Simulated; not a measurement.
Space group Fm-3m (No. 225). a = 6.080 Å, b = 6.080 Å, c = 6.080 Å, α = 90.00°, β = 90.00°, γ = 90.00°
| atom | site | symmetry | x | y | z |
| --- | --- | --- | --- | --- | --- |
| Y | 4a | m-3m | 0.0000 | 0.0000 | 0.0000 |
| Te | 4b | m-3m | 0.5000 | 0.0000 | 0.0000 |

Equation of state of this YTe structure (not necessarily the ground state), with shape and atoms relaxed at each volume where symmetry leaves them free. It has no gap at any of these volumes. Level of theory: DFT PBEsol, scalar-relativistic, plane waves, PAW.

Plane waves to 420 eV, a k mesh through Γ of 12×12×12 on the computed 2-atom cell and Gaussian smearing (0.10 eV); no spin polarisation.

```tsv
V (Å³/atom)	E − E(largest V) (meV/atom)	P (GPa)
24.718	57.56	11.59
25.561	6.43	7.96
26.403	-27.06	4.87
27.246	-45.52	2.24
28.089	-51.19	-0.01
28.931	-45.96	-1.91
29.774	-31.44	-3.54
30.898	0.00	-5.33
```

Task: Fit a third-order Birch–Murnaghan equation to E(V).

Result: V0 = 28.08 Å³/atom, B0 = 69 GPa, B0' = 4.3.

Spin-orbit coupling is left out, which matters for the bands of heavy elements.

Wall times with 2 atoms in the input, where recorded: PBEsol single point (7 runs), 3 to 4 s each; PBEsol cell relaxation, 15 s. They ran on one thread of Arm Neoverse V2. The times give a sense of scale, and aren't a controlled comparison. The hosts were shared, and the program was a development build.
